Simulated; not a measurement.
Two runs on K$_{2}$Se

The cell is COD entry 1011376, as deposited and not checked against the literature; nothing was relaxed.

First run: DFT, PBE, PAW with the program's default frozen-core files, scalar-relativistic.

Command: `dft run input.yaml --threads 1 --pin off --max-ram 4096MiB --backend cpu --events-out ev --progress --plain --runs-dir out` The run took 17 s on 1 thread of Arm Neoverse V2, with other jobs on the host, peak memory 0.42 GiB.

```yaml
crystal:
  lattice:
    - [0.0, 3.838, 3.838]
    - [3.838, 0.0, 3.838]
    - [3.838, 3.838, 0.0]
  atoms:
    - { symbol: K, position: [0.25, 0.25, 0.25] }
    - { symbol: K, position: [0.75, 0.75, 0.75] }
    - { symbol: Se, position: [0.0, 0.0, 0.0] }
kpoints:
  mp_grid: { grid: [6, 6, 6] }
  band_path:
    path:
      - [0.0, 0.0, 0.0]
      - [0.5, 0.0, 0.5]
      - [0.625, 0.25, 0.625]
      - [0.375, 0.375, 0.75]
      - [0.0, 0.0, 0.0]
      - [0.5, 0.5, 0.5]
      - [0.5, 0.25, 0.75]
      - [0.5, 0.0, 0.5]
    npoints: 14
scf:
  occupations: { method: fermi_dirac, width: 0.03 }
hamiltonian:
  xc: pbe
  pseudopotentials: { kind: paw }
output:
  forces: true
  stress: true
  eigenvalues: true
  efg: { contact_densities: true }
  populations: true
  bader: true
  dos: { projected: true, de: 0.2, e_range: [-14, 8] }
  write_density: true
  write_potential: true
  elf: true
  volumetric_format: npy
```

Result: converged; pressure 0.46 GPa; gap on the k mesh 2.15 eV; 6 SCF iterations.

The input is then changed:

```diff
@@ -25,5 +25,5 @@
 hamiltonian:
   xc: pbe
-  pseudopotentials: { kind: paw }
+  pseudopotentials: { kind: paw_fr }
 output:
   forces: true
@@ -32,9 +32,6 @@
   efg: { contact_densities: true }
   populations: true
-  bader: true
-  dos: { projected: true, de: 0.2, e_range: [-14, 8] }
-  write_density: true
-  write_potential: true
-  elf: true
-  volumetric_format: npy
+magnetization:
+  noncollinear: true
+  spin_orbit: true
```

Problem. Predict the outcome of the changed run.

Solution. It converged; pressure 0.46 GPa; gap on the k mesh 2.06 eV; 7 SCF iterations.
